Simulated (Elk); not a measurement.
Files that Elk wrote for NdHg, in atomic units. All numbers below come from Elk 11.2.3 with local patches, DFT, PBE, all-electron APW+lo, Dirac cores, scalar-relativistic bands.

```xyz
2
Lattice="3.7790 0.0000 0.0000 0.0000 3.7790 0.0000 0.0000 0.0000 3.7790" Properties=species:S:1:pos:R:3 pbc="T T T"
Nd    1.8895    1.8895    1.8895
Hg    0.0000    0.0000    0.0000
```

The cell comes from COD entry 1523853, which wasn't checked; take it as a given geometry.

The runs use a Γ-centred 9×9×9 k mesh, Fermi–Dirac smearing of 0.0272 eV, R·Kmax = 8 on the mean sphere radius, lmax = 10, spin-polarised from start moments Nd1 up, ending with a cell moment of 3.90 μB; no run of a second program bears this one out, and levels, gaps and moments can depend on Elk's basis and start.

Where the f shell is localised, expect the real compound to differ from this run without U.

LINENGY.OUT

```
Species : 1 (Nd), atom : 1
 APW functions :
  l = 0, energy derivative = 0 :   0.1500000000    
  l = 1, energy derivative = 0 :   0.1500000000    
  l = 2, energy derivative = 0 :   0.1500000000    
  l = 3, energy derivative = 0 :   0.1500000000    
  l = 4, energy derivative = 0 :   0.1500000000    
  l = 5, energy derivative = 0 :   0.1500000000    
  l = 6, energy derivative = 0 :   0.1500000000    
  l = 7, energy derivative = 0 :   0.1500000000    
  l = 8, energy derivative = 0 :   0.1500000000    
  l = 9, energy derivative = 0 :   0.1500000000    
  l = 10, energy derivative = 0 :   0.1500000000    
 local-orbital functions :
  l.o. = 1, l = 0, energy derivative = 0 :   0.1500000000    
  l.o. = 1, l = 0, energy derivative = 1 :   0.1500000000    
  l.o. = 2, l = 1, energy derivative = 0 :   0.1500000000    
  l.o. = 2, l = 1, energy derivative = 1 :   0.1500000000    
  l.o. = 3, l = 2, energy derivative = 0 :   0.1500000000    
  l.o. = 3, l = 2, energy derivative = 1 :   0.1500000000    
  l.o. = 4, l = 3, energy derivative = 0 :   0.1500000000    
  l.o. = 4, l = 3, energy derivative = 1 :   0.1500000000    
  l.o. = 5, l = 3, energy derivative = 0 :   0.1500000000    
  l.o. = 5, l = 3, energy derivative = 0 :   0.3398834271    
  l.o. = 6, l = 0, energy derivative = 0 :   0.1500000000    
  l.o. = 6, l = 0, energy derivative = 0 :   -1.051077301    
  l.o. = 7, l = 1, energy derivative = 0 :   0.1500000000    
  l.o. = 7, l = 1, energy derivative = 0 :  -0.3478302448    
  l.o. = 8, l = 3, energy derivative = 0 :   0.1500000000    
  l.o. = 8, l = 3, energy derivative = 1 :   0.1500000000    
  l.o. = 8, l = 3, energy derivative = 2 :   0.1500000000    
Species : 2 (Hg), atom : 1
 APW functions :
  l = 0, energy derivative = 0 :   0.1500000000    
  l = 1, energy derivative = 0 :   0.1500000000    
  l = 2, energy derivative = 0 :   0.1500000000    
  l = 3, energy derivative = 0 :   0.1500000000    
  l = 4, energy derivative = 0 :   0.1500000000    
  l = 5, energy derivative = 0 :   0.1500000000    
  l = 6, energy derivative = 0 :   0.1500000000    
  l = 7, energy derivative = 0 :   0.1500000000    
  l = 8, energy derivative = 0 :   0.1500000000    
  l = 9, energy derivative = 0 :   0.1500000000    
  l = 10, energy derivative = 0 :   0.1500000000    
 local-orbital functions :
  l.o. = 1, l = 0, energy derivative = 0 :   0.1500000000    
  l.o. = 1, l = 0, energy derivative = 1 :   0.1500000000    
  l.o. = 2, l = 1, energy derivative = 0 :   0.1500000000    
  l.o. = 2, l = 1, energy derivative = 1 :   0.1500000000    
  l.o. = 3, l = 2, energy derivative = 0 :   0.1500000000    
  l.o. = 3, l = 2, energy derivative = 1 :   0.1500000000    
  l.o. = 4, l = 1, energy derivative = 0 :   0.1500000000    
  l.o. = 4, l = 1, energy derivative = 0 :   -2.061056638    
  l.o. = 5, l = 2, energy derivative = 0 :   0.1500000000    
  l.o. = 5, l = 2, energy derivative = 0 :   0.3398867169E-01
```

EVALCORE.OUT

```
Species :    1 (Nd), atom :    1
 n =  1, l =  0, k =  1 :   -1593.201780    
 n =  2, l =  0, k =  1 :   -257.2631420    
 n =  2, l =  1, k =  1 :   -243.3488866    
 n =  2, l =  1, k =  2 :   -224.2367286    
 n =  3, l =  0, k =  1 :   -55.53888936    
 n =  3, l =  1, k =  1 :   -49.60084323    
 n =  3, l =  1, k =  2 :   -45.78574915    
 n =  3, l =  2, k =  2 :   -35.45195685    
 n =  3, l =  2, k =  3 :   -34.62747913    
 n =  4, l =  0, k =  1 :   -10.74917278    
 n =  4, l =  1, k =  1 :   -8.507248819    
 n =  4, l =  1, k =  2 :   -7.677740565    
 n =  4, l =  2, k =  2 :   -3.993407028    
 n =  4, l =  2, k =  3 :   -3.846414740    
Species :    2 (Hg), atom :    1
 n =  1, l =  0, k =  1 :   -3051.649455    
 n =  2, l =  0, k =  1 :   -540.1063050    
 n =  2, l =  1, k =  1 :   -518.0912591    
 n =  2, l =  1, k =  2 :   -446.4979238    
 n =  3, l =  0, k =  1 :   -127.8802319    
 n =  3, l =  1, k =  1 :   -117.9869062    
 n =  3, l =  1, k =  2 :   -102.1277929    
 n =  3, l =  2, k =  2 :   -85.79242827    
 n =  3, l =  2, k =  3 :   -82.39508900    
 n =  4, l =  0, k =  1 :   -27.83444989    
 n =  4, l =  1, k =  1 :   -23.59579415    
 n =  4, l =  1, k =  2 :   -19.76633260    
 n =  4, l =  2, k =  2 :   -12.85067174    
 n =  4, l =  2, k =  3 :   -12.13679986    
 n =  4, l =  3, k =  3 :   -3.237709265    
 n =  4, l =  3, k =  4 :   -3.083505566    
 n =  5, l =  0, k =  1 :   -3.960407489
```

LSJ.OUT

```
Expectation values are computed only over the muffin-tin
Species : 1 (Nd)
 atom : 1
  L :   0.3200457874E-17 -0.9721005984E-17 -0.4619467820E-15
  S :    0.000000000       0.000000000       1.780351289    
  J :   0.3200457874E-17 -0.9721005984E-17   1.780351289    
Species : 2 (Hg)
 atom : 1
  L :  -0.6949295372E-19  0.1315104956E-17 -0.4447168613E-15
  S :    0.000000000       0.000000000      0.2674968171E-01
  J :  -0.6949295372E-19  0.1315104956E-17  0.2674968171E-01
```

Question: The reference level, the Fermi level, lies at 0.28487 Ha. How far below it, in eV, is the 2p1/2 level of the first atom?

Answer: 6629.6 eV.

Cost: the Elk run behind this (2 atoms in its input) needed 2.7 min (wall time) on one thread (processor not recorded).
